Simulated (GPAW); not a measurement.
# SrCd (Pm-3m) in GPAW: reference runs

Aim: a first look at SrCd with PBE, on the cell as given and on a disturbed one.

All numbers are computed with GPAW 26.7.0; they aren't measurements. Logs are shortened: lines on timing, memory, paths and dates and some standing lists are left out, and cuts for length are marked. The log counts tension as positive stress, the text compression.

**1. The structure**

The structure is cubic, space group Pm-3m (No. 221). Conventional cell: a = 4.003 Å, b = 4.003 Å, c = 4.003 Å, α = 90.00°, β = 90.00°, γ = 90.00°. Around Cd (site symmetry m-3m) lie 8 Sr at 3.47 Å. Around Sr (site symmetry m-3m) lie 8 Cd at 3.47 Å.

**2. Single point, PBE**

Input file run.py:

```python
from ase import Atoms
from ase.dft.bandgap import bandgap
from ase.io import write
from ase.units import Bohr, GPa
from gpaw import GPAW, PW
from gpaw.elf import elf_from_dft_calculation

atoms = Atoms(['Cd', 'Sr'],
              cell=[[4.003, 0.0, 0.0],
                    [0.0, 4.003, 0.0],
                    [0.0, 0.0, 4.003]],
              scaled_positions=[[0.0, 0.0, 0.0],
                                [0.5, 0.5, 0.5]],
              pbc=True)

calc = GPAW(mode=PW(600),
            xc='PBE',
            kpts={'size': (7, 7, 7), 'gamma': True},
            occupations={'name': 'fermi-dirac', 'width': 0.05},
            nbands=20,
            convergence={'density': 1e-05, 'energy': 1e-05},
            maxiter=150,
            txt='gpaw.txt')
atoms.calc = calc
energy = atoms.get_potential_energy()
forces = atoms.get_forces()
stress = atoms.get_stress()
calc.write('gs.gpw')
write('result.traj', atoms)
print(f'Energy: {energy:.6f} eV')
print('Forces (eV/A):')
print(forces.round(4))
print('Stress (GPa):', (stress / GPa).round(3))
print('Fermi level:', round(calc.get_fermi_level(), 4), 'eV')
print(f'Gap: {bandgap(calc)[0]:.4f} eV, direct: {bandgap(calc, direct=True)[0]:.4f} eV')

# fields on the real-space grid
write('density.cube', atoms, data=calc.get_pseudo_density() * Bohr**3)
write('potential.cube', atoms, data=calc.get_electrostatic_potential())
write('elf.cube', atoms, data=elf_from_dft_calculation(calc).data)
```

Potentials or basis: GPAW PAW data sets (gpaw-data 1.2.1), pw.

Started as:

```bash
$ OMP_NUM_THREADS=1 python run.py
```

gpaw.txt:

```text
__  _  _
 | _ |_)|_||  |
 |__||  | ||/\| - 26.7.0

Input parameters:
  mode=PW(ecut=600.0),
  convergence={'density': 1e-05, 'energy': 1e-05},
  kpts=MonkhorstPack(size=(7, 7, 7), gamma=True),
  maxiter=150,
  nbands=20,
  occupations=Occupations(name='fermi-dirac', width=0.05),
  xc=XC(name='PBE')

Diagonalizing LCAO Hamiltonian
Converting LCAO to pw mode
   .---------.
  /|         |
 * |         |
 | |         |
 | |   Sr    |
 | .---------.
 |/         /
 Cd--------*

Atoms  # Å, Bohr magnetons
|   | symbol |        x |        y |        z |    initial magnetic moments |
|---|--------|----------|----------|----------|-----------------------------|
| 0 |     Cd | 0.000000 | 0.000000 | 0.000000 | ( 0.0000,  0.0000,  0.0000) |
| 1 |     Sr | 2.001500 | 2.001500 | 2.001500 | ( 0.0000,  0.0000,  0.0000) |

Unit cell  # Å
| periodic |        x |        y |        z |  lengths |    angles |
|----------|----------|----------|----------|----------|-----------|
|      yes | 4.003000 | 0.000000 | 0.000000 | 4.003000 | 90.000000 |
|      yes | 0.000000 | 4.003000 | 0.000000 | 4.003000 | 90.000000 |
|      yes | 0.000000 | 0.000000 | 4.003000 | 4.003000 | 90.000000 |

Number of symmetries: 48
Symmetry operations  # r_c * U_cc + t_c -> r_c
|    | kind |            matrix            |
|----|------|------------------------------|
|  0 |  E   |  1, 0, 0,  0, 1, 0,  0, 0, 1 |
|  1 |  σ   |  1, 0, 0,  0, 1, 0,  0, 0,-1 |
|  2 |  σ   |  1, 0, 0,  0, 0, 1,  0, 1, 0 |
|  3 |  C4  |  1, 0, 0,  0, 0, 1,  0,-1, 0 |
|  4 |  C4  |  1, 0, 0,  0, 0,-1,  0, 1, 0 |
|  5 |  σ   |  1, 0, 0,  0, 0,-1,  0,-1, 0 |
|  6 |  σ   |  1, 0, 0,  0,-1, 0,  0, 0, 1 |
|  7 |  C2  |  1, 0, 0,  0,-1, 0,  0, 0,-1 |
|  8 |  σ   |  0, 1, 0,  1, 0, 0,  0, 0, 1 |
|  9 |  C2  |  0, 1, 0,  1, 0, 0,  0, 0,-1 |
| 10 |  C3  |  0, 1, 0,  0, 0, 1,  1, 0, 0 |
| 11 |  S6  |  0, 1, 0,  0, 0, 1, -1, 0, 0 |
| 12 |  S6  |  0, 1, 0,  0, 0,-1,  1, 0, 0 |
| 13 |  C3  |  0, 1, 0,  0, 0,-1, -1, 0, 0 |
| 14 |  C4  |  0, 1, 0, -1, 0, 0,  0, 0, 1 |
| 15 |  S4  |  0, 1, 0, -1, 0, 0,  0, 0,-1 |
| 16 |  C3  |  0, 0, 1,  1, 0, 0,  0, 1, 0 |
| 17 |  S6  |  0, 0, 1,  1, 0, 0,  0,-1, 0 |
| 18 |  σ   |  0, 0, 1,  0, 1, 0,  1, 0, 0 |
| 19 |  C4  |  0, 0, 1,  0, 1, 0, -1, 0, 0 |
| 20 |  C2  |  0, 0, 1,  0,-1, 0,  1, 0, 0 |
| 21 |  S4  |  0, 0, 1,  0,-1, 0, -1, 0, 0 |
| 22 |  S6  |  0, 0, 1, -1, 0, 0,  0, 1, 0 |
| 23 |  C3  |  0, 0, 1, -1, 0, 0,  0,-1, 0 |
| 24 |  S6  |  0, 0,-1,  1, 0, 0,  0, 1, 0 |
| 25 |  C3  |  0, 0,-1,  1, 0, 0,  0,-1, 0 |
| 26 |  C4  |  0, 0,-1,  0, 1, 0,  1, 0, 0 |
| 27 |  σ   |  0, 0,-1,  0, 1, 0, -1, 0, 0 |
| 28 |  S4  |  0, 0,-1,  0,-1, 0,  1, 0, 0 |
| 29 |  C2  |  0, 0,-1,  0,-1, 0, -1, 0, 0 |
| 30 |  C3  |  0, 0,-1, -1, 0, 0,  0, 1, 0 |
| 31 |  S6  |  0, 0,-1, -1, 0, 0,  0,-1, 0 |
| 32 |  C4  |  0,-1, 0,  1, 0, 0,  0, 0, 1 |
| 33 |  S4  |  0,-1, 0,  1, 0, 0,  0, 0,-1 |
| 34 |  S6  |  0,-1, 0,  0, 0, 1,  1, 0, 0 |
| 35 |  C3  |  0,-1, 0,  0, 0, 1, -1, 0, 0 |
| 36 |  C3  |  0,-1, 0,  0, 0,-1,  1, 0, 0 |
| 37 |  S6  |  0,-1, 0,  0, 0,-1, -1, 0, 0 |
| 38 |  σ   |  0,-1, 0, -1, 0, 0,  0, 0, 1 |
| 39 |  C2  |  0,-1, 0, -1, 0, 0,  0, 0,-1 |
| 40 |  σ   | -1, 0, 0,  0, 1, 0,  0, 0, 1 |
| 41 |  C2  | -1, 0, 0,  0, 1, 0,  0, 0,-1 |
| 42 |  C2  | -1, 0, 0,  0, 0, 1,  0, 1, 0 |
| 43 |  S4  | -1, 0, 0,  0, 0, 1,  0,-1, 0 |
| 44 |  S4  | -1, 0, 0,  0, 0,-1,  0, 1, 0 |
| 45 |  C2  | -1, 0, 0,  0, 0,-1,  0,-1, 0 |
| 46 |  C2  | -1, 0, 0,  0,-1, 0,  0, 0, 1 |
| 47 |  i   | -1, 0, 0,  0,-1, 0,  0, 0,-1 |

BZ-sampling:
  Number of BZ points: 343
  Number of IBZ points: 20

  Monkhorst-Pack size: [7, 7, 7]
  Monkhorst-Pack shift: [0, 0, 0]

K-points  # in reciprocal-cell coordinates
|     |                                coordinates |     weight |
|-----|--------------------------------------------|------------|
|   0 | (  0.00000000,   0.00000000,   0.00000000) | 0.00291545 |
|   1 | (  0.14285714,   0.00000000,   0.00000000) | 0.01749271 |
|   2 | (  0.14285714,   0.14285714,   0.00000000) | 0.03498542 |
|   3 | (  0.14285714,   0.14285714,   0.14285714) | 0.02332362 |
|   4 | (  0.28571429,   0.00000000,   0.00000000) | 0.01749271 |
|   5 | (  0.28571429,   0.14285714,   0.00000000) | 0.06997085 |
|   6 | (  0.28571429,   0.14285714,   0.14285714) | 0.06997085 |
|   7 | (  0.28571429,   0.28571429,   0.00000000) | 0.03498542 |
|   8 | (  0.28571429,   0.28571429,   0.14285714) | 0.06997085 |
|   9 | (  0.28571429,   0.28571429,   0.28571429) | 0.02332362 |
| ... |                                            |            |
|  19 | (  0.42857143,   0.42857143,   0.42857143) | 0.02332362 |

Plane wave coefficients: 2170
Cutoff: 600.0 eV

Spin-components: 1 (collinear spins)
Bands:           20
Projectors:      11
Spin-degeneracy: 2
Datatype:        complex128

Density:
  Valence electrons: 22.0
  Components: 1
  Grid points: [24 24 24]
  Charge: 0.0  # |e|

Potential:
  Grid points: [24 24 24]

species:
  Cd:
    name:    Cadmium
    Z:       48.0
    valence: 12
    core:    36
    charge:  0.0  # [|e|]
    compensation charges:
      type: gauss
      rc: 0.38  # [Å]
      lmax: 2
    cutoffs:
      filter: 2.12  # [Å]
      core: 2.62  # [Å]
    projectors
    | kind |    occ | energy [eV] | rcut [Å] |
    |------|--------|-------------|----------|
    |   5s |  2.000 |      -5.655 |    1.191 |
    |   5p |  0.000 |      -1.186 |    1.228 |
    |   4d | 10.000 |     -11.739 |    1.164 |
    |    s |        |      21.556 |    1.191 |
    |    p |        |      26.026 |    1.228 |
    |    d |        |      15.473 |    1.164 |

    Using partial waves for Cd as LCAO basis

  Sr:
    name:    Strontium
    Z:       38.0
    valence: 10
    core:    28
    charge:  0.0  # [|e|]
    compensation charges:
      type: gauss
      rc: 0.40  # [Å]
      lmax: 2
    cutoffs:
      filter: 2.39  # [Å]
      core: 1.85  # [Å]
    projectors
    | kind |    occ | energy [eV] | rcut [Å] |
    |------|--------|-------------|----------|
    |   4s |  2.000 |     -40.883 |    1.291 |
    |   5s |  2.000 |      -3.525 |    1.291 |
    |   4p |  6.000 |     -22.826 |    1.291 |
    |    p |        |       4.386 |    1.291 |
    |    d |        |       0.000 |    1.254 |

    Using partial waves for Sr as LCAO basis

Reference energy: -238669.888344  # eV

eigensolver:
  PPCG
  Converge bands: occupied
  niter=2

density mixing:
  MSR1-Mixer
  Pratt-step length: 0.05
  Maximum mixing coefficient: 0.75
  Old densities: 10
  SVD Regularization: 0.005
  Good broyden scale: 1.0
  Trust region scale: 1.0
  Backstep threshold: 4.0
  History deletion threshold: 6.0
  Fourier metric: weight=20.0, sigma=0.015

occupation numbers:
  Fermi-Dirac:
    width: 0.0500  # eV

poisson solver:
  ecut: 4800.0  # eV

xc functional:
  name: PBE with 2 nearest neighbor stencil

convergence criteria:
- Maximum integral of absolute [dens]ity change: 1e-05 electrons / valence electron
- Maximum [total energy] change in last 3 cyles: 1e-05 eV / valence electron
- Maximum integral of absolute [eigenst]ate change: 4e-08 eV^2 / valence electron
maximum number of iterations: 150

SCF iterations
|iter     | |      energy | eigst |  dens |
|---------|-|-------------|-------|-------|
|iter:   1| |   -3.393576 | -0.05 |       |
|iter:   2| |   -3.373939 | -2.17 | -1.42 |
|iter:   3| |   -3.253810 | -1.73 | -1.46 |
|iter:   4| |   -3.251260 | -3.38 | -1.93 |
|iter:   5| |   -3.252005 | -3.86 | -2.24 |
|iter:   6| |   -3.252091 | -5.34 | -2.83 |
|iter:   7| |   -3.252090c| -6.86 | -3.75 |
|iter:   8| |   -3.252090c| -8.22c| -4.40 |
|iter:   9| |   -3.252090c| -8.27c| -4.93 |
|iter:  10| |   -3.252090c| -9.34c| -6.15c|

Converged in 10 steps
Energy contributions relative to reference atoms: (reference = -238669.888344)

Energy contributions:
  Kinetic:           5.150854
  Coulomb:          -1.739935
  Zero:             -0.051591
  External:          0.000000
  Xc:               -6.605569
  Entropy:          -0.011699
  Spinorbit:         0.000000
  ----------------------------
  Free energy:      -3.257939
  Extrapolated:     -3.252090

dipole moment: (-13.325240, -13.325240, -13.325240)  # |e|*Ang

Fermi level: 5.540
Eigenvalues  # (at kpt = [0.000, 0.000, 0.000])
| band index |      eig [eV] | occ [0-2] |
|------------|---------------|-----------|
|          0 |       -30.168 |     2.000 |
|        ... |               |           |
|          2 |       -12.129 |     2.000 |
|          3 |       -12.129 |     2.000 |
|          4 |        -3.044 |     2.000 |
|          5 |        -3.044 |     2.000 |
|          6 |        -2.887 |     2.000 |
|          7 |        -2.887 |     2.000 |
[... 8 lines left out ...]
|         16 |        10.827 |     0.000 |
|         17 |        10.827 |     0.000 |
|        ... |               |           |
|         19 |        16.393 |     0.000 |

No gap
No difference between direct/indirect transitions

Forces  # eV/Ang
|       x |       y |       z |
|---------|---------|---------|
| 0.00000 | 0.00000 | 0.00000 |  # Cd   0
| 0.00000 | 0.00000 | 0.00000 |  # Sr   1

Stress tensor  # eV/Ang^3
|         x |         y |         z |
|-----------|-----------|-----------|
| -0.010083 |  0.000000 |  0.000000 |
|  0.000000 | -0.010083 |  0.000000 |
|  0.000000 |  0.000000 | -0.010083 |

# Writing to gs.gpw (mode='')
```

Run time: 12 s. Hardware: 1 thread of Arm Neoverse V2, shared host; peak memory 0.16 GiB.

Results:

```
Free energy            : -3.2579 eV
Pressure               : 1.6 GPa
Band gap on the k mesh : none (metal or under the smearing width)
```

**3. Single point, PBE (atoms moved at random, drawn with an rms of 0.05 Å)**

Input file run.py:

```python
from ase.dft.bandgap import bandgap
from ase.io import read, write
from ase.units import GPa
from gpaw import GPAW, PW

atoms = read('SrCd.xyz')

calc = GPAW(mode=PW(600),
            xc='PBE',
            kpts={'size': (7, 7, 7), 'gamma': True},
            occupations={'name': 'fermi-dirac', 'width': 0.05},
            nbands=20,
            convergence={'density': 1e-05, 'energy': 1e-05},
            maxiter=150,
            txt='gpaw.txt')
atoms.calc = calc
energy = atoms.get_potential_energy()
forces = atoms.get_forces()
stress = atoms.get_stress()
calc.write('gs.gpw')
write('result.traj', atoms)
print(f'Energy: {energy:.6f} eV')
print('Forces (eV/A):')
print(forces.round(4))
print('Stress (GPa):', (stress / GPa).round(3))
print('Fermi level:', round(calc.get_fermi_level(), 4), 'eV')
print(f'Gap: {bandgap(calc)[0]:.4f} eV, direct: {bandgap(calc, direct=True)[0]:.4f} eV')
```

Input file SrCd.xyz:

```xyz
2
Lattice="4.0030000000 0.0000000000 0.0000000000 0.0000000000 4.0030000000 0.0000000000 0.0000000000 0.0000000000 4.0030000000" Properties=species:S:1:pos:R:3 pbc="T T T"
Cd    -0.0538643680      0.0051598670      0.0620825270
Sr     2.0654159010      2.0036496110      1.9645242890
```

Potentials or basis: GPAW PAW data sets (gpaw-data 1.2.1), pw.

Started as:

```bash
$ OMP_NUM_THREADS=1 python run.py
```

gpaw.txt:

```text
__  _  _
 | _ |_)|_||  |
 |__||  | ||/\| - 26.7.0

Input parameters:
  mode=PW(ecut=600.0),
  convergence={'density': 1e-05, 'energy': 1e-05},
  kpts=MonkhorstPack(size=(7, 7, 7), gamma=True),
  maxiter=150,
  nbands=20,
  occupations=Occupations(name='fermi-dirac', width=0.05),
  xc=XC(name='PBE')

Diagonalizing LCAO Hamiltonian
Converting LCAO to pw mode
   .---------.
  /|         |
 * |         |
 | |         |
 | |   Sr    |
 | .---------.
 |/         /
 *---------Cd

Atoms  # Å, Bohr magnetons
|   | symbol |         x |        y |        z |    initial magnetic moments |
|---|--------|-----------|----------|----------|-----------------------------|
| 0 |     Cd | -0.053864 | 0.005160 | 0.062083 | ( 0.0000,  0.0000,  0.0000) |
| 1 |     Sr |  2.065416 | 2.003650 | 1.964524 | ( 0.0000,  0.0000,  0.0000) |

Unit cell  # Å
| periodic |        x |        y |        z |  lengths |    angles |
|----------|----------|----------|----------|----------|-----------|
|      yes | 4.003000 | 0.000000 | 0.000000 | 4.003000 | 90.000000 |
|      yes | 0.000000 | 4.003000 | 0.000000 | 4.003000 | 90.000000 |
|      yes | 0.000000 | 0.000000 | 4.003000 | 4.003000 | 90.000000 |

Number of symmetries: 1
Symmetry operations  # r_c * U_cc + t_c -> r_c
|   | kind |            matrix            |
|---|------|------------------------------|
| 0 |  E   |  1, 0, 0,  0, 1, 0,  0, 0, 1 |

BZ-sampling:
  Number of BZ points: 343
  Number of IBZ points: 172

  Monkhorst-Pack size: [7, 7, 7]
  Monkhorst-Pack shift: [0, 0, 0]

K-points  # in reciprocal-cell coordinates
|     |                                coordinates |     weight |
|-----|--------------------------------------------|------------|
|   0 | (  0.00000000,   0.00000000,   0.00000000) | 0.00291545 |
|   1 | (  0.00000000,   0.00000000,   0.14285714) | 0.00583090 |
|   2 | (  0.00000000,   0.00000000,   0.28571429) | 0.00583090 |
|   3 | (  0.00000000,   0.00000000,   0.42857143) | 0.00583090 |
|   4 | (  0.00000000,   0.14285714,  -0.42857143) | 0.00583090 |
|   5 | (  0.00000000,   0.14285714,  -0.28571429) | 0.00583090 |
|   6 | (  0.00000000,   0.14285714,  -0.14285714) | 0.00583090 |
|   7 | (  0.00000000,   0.14285714,   0.00000000) | 0.00583090 |
|   8 | (  0.00000000,   0.14285714,   0.14285714) | 0.00583090 |
|   9 | (  0.00000000,   0.14285714,   0.28571429) | 0.00583090 |
| ... |                                            |            |
| 171 | (  0.42857143,   0.42857143,   0.42857143) | 0.00583090 |

Plane wave coefficients: 2170
Cutoff: 600.0 eV

Spin-components: 1 (collinear spins)
Bands:           20
Projectors:      11
Spin-degeneracy: 2
Datatype:        complex128

Density:
  Valence electrons: 22.0
  Components: 1
  Grid points: [24 24 24]
  Charge: 0.0  # |e|

Potential:
  Grid points: [24 24 24]

species:
  Cd:
    name:    Cadmium
    Z:       48.0
    valence: 12
    core:    36
    charge:  0.0  # [|e|]
    compensation charges:
      type: gauss
      rc: 0.38  # [Å]
      lmax: 2
    cutoffs:
      filter: 2.12  # [Å]
      core: 2.62  # [Å]
    projectors
    | kind |    occ | energy [eV] | rcut [Å] |
    |------|--------|-------------|----------|
    |   5s |  2.000 |      -5.655 |    1.191 |
    |   5p |  0.000 |      -1.186 |    1.228 |
    |   4d | 10.000 |     -11.739 |    1.164 |
    |    s |        |      21.556 |    1.191 |
    |    p |        |      26.026 |    1.228 |
    |    d |        |      15.473 |    1.164 |

    Using partial waves for Cd as LCAO basis

  Sr:
    name:    Strontium
    Z:       38.0
    valence: 10
    core:    28
    charge:  0.0  # [|e|]
    compensation charges:
      type: gauss
      rc: 0.40  # [Å]
      lmax: 2
    cutoffs:
      filter: 2.39  # [Å]
      core: 1.85  # [Å]
    projectors
    | kind |    occ | energy [eV] | rcut [Å] |
    |------|--------|-------------|----------|
    |   4s |  2.000 |     -40.883 |    1.291 |
    |   5s |  2.000 |      -3.525 |    1.291 |
    |   4p |  6.000 |     -22.826 |    1.291 |
    |    p |        |       4.386 |    1.291 |
    |    d |        |       0.000 |    1.254 |

    Using partial waves for Sr as LCAO basis

Reference energy: -238669.888344  # eV

eigensolver:
  PPCG
  Converge bands: occupied
  niter=2

density mixing:
  MSR1-Mixer
  Pratt-step length: 0.05
  Maximum mixing coefficient: 0.75
  Old densities: 10
  SVD Regularization: 0.005
  Good broyden scale: 1.0
  Trust region scale: 1.0
  Backstep threshold: 4.0
  History deletion threshold: 6.0
  Fourier metric: weight=20.0, sigma=0.015

occupation numbers:
  Fermi-Dirac:
    width: 0.0500  # eV

poisson solver:
  ecut: 4800.0  # eV

xc functional:
  name: PBE with 2 nearest neighbor stencil

convergence criteria:
- Maximum integral of absolute [dens]ity change: 1e-05 electrons / valence electron
- Maximum [total energy] change in last 3 cyles: 1e-05 eV / valence electron
- Maximum integral of absolute [eigenst]ate change: 4e-08 eV^2 / valence electron
maximum number of iterations: 150

SCF iterations
|iter     | |      energy | eigst |  dens |
|---------|-|-------------|-------|-------|
|iter:   1| |   -3.370290 | -0.05 |       |
|iter:   2| |   -3.350800 | -2.15 | -1.42 |
|iter:   3| |   -3.229434 | -1.73 | -1.46 |
|iter:   4| |   -3.226795 | -3.36 | -1.92 |
|iter:   5| |   -3.227550 | -3.86 | -2.24 |
|iter:   6| |   -3.227640 | -5.32 | -2.82 |
|iter:   7| |   -3.227639c| -6.84 | -3.76 |
|iter:   8| |   -3.227638c| -8.19c| -4.39 |
|iter:   9| |   -3.227638c| -8.26c| -4.93 |
|iter:  10| |   -3.227638c| -9.29c| -6.14c|

Converged in 10 steps
Energy contributions relative to reference atoms: (reference = -238669.888344)

Energy contributions:
  Kinetic:           5.361111
  Coulomb:          -1.894804
  Zero:             -0.052666
  External:          0.000000
  Xc:               -6.635419
  Entropy:          -0.011723
  Spinorbit:         0.000000
  ----------------------------
  Free energy:      -3.233500
  Extrapolated:     -3.227638

dipole moment: (12.608510, -13.245569, -12.443496)  # |e|*Ang

Fermi level: 5.539
Eigenvalues  # (at kpt = [0.000, 0.000, 0.000])
| band index |      eig [eV] | occ [0-2] |
|------------|---------------|-----------|
|          0 |       -30.165 |     2.000 |
|        ... |               |           |
|          2 |       -12.128 |     2.000 |
|          3 |       -12.126 |     2.000 |
|          4 |        -3.057 |     2.000 |
|          5 |        -3.054 |     2.000 |
|          6 |        -2.902 |     2.000 |
|          7 |        -2.896 |     2.000 |
[... 8 lines left out ...]
|         16 |        10.835 |     0.000 |
|         17 |        10.838 |     0.000 |
|        ... |               |           |
|         19 |        16.340 |     0.000 |

No gap
No difference between direct/indirect transitions

Forces  # eV/Ang
|        x |        y |        z |
|----------|----------|----------|
|  0.24487 | -0.00640 | -0.20737 |  # Cd   0
| -0.24494 |  0.00641 |  0.20743 |  # Sr   1

Stress tensor  # eV/Ang^3
|         x |         y |         z |
|-----------|-----------|-----------|
| -0.010832 |  0.000038 |  0.001225 |
|  0.000038 | -0.011580 | -0.000032 |
|  0.001225 | -0.000032 | -0.011047 |

# Writing to gs.gpw (mode='')
```

Wall time 85 s (1 thread of Arm Neoverse V2, shared host); peak memory 0.34 GiB.

What came out:

| Quantity | Value |
| --- | --- |
| Free energy | -3.2335 eV |
| Pressure | 1.8 GPa |
| Largest force | 0.321 eV/Å |
| Band gap on the k mesh | none (metal or under the smearing width) |

Forces in eV/Å, atoms in the order of the input:
```
Cd   0.245 -0.006 -0.207
Sr  -0.245  0.006  0.207
```

Levels at points of the mesh, in eV from the Fermi level:
```csv
k point,band 9,band 10,band 11,band 12,band 13,band 14
"(0.00, 0.00, 0.00)",-8.43,-5.77,1.37,1.40,4.00,4.04
```
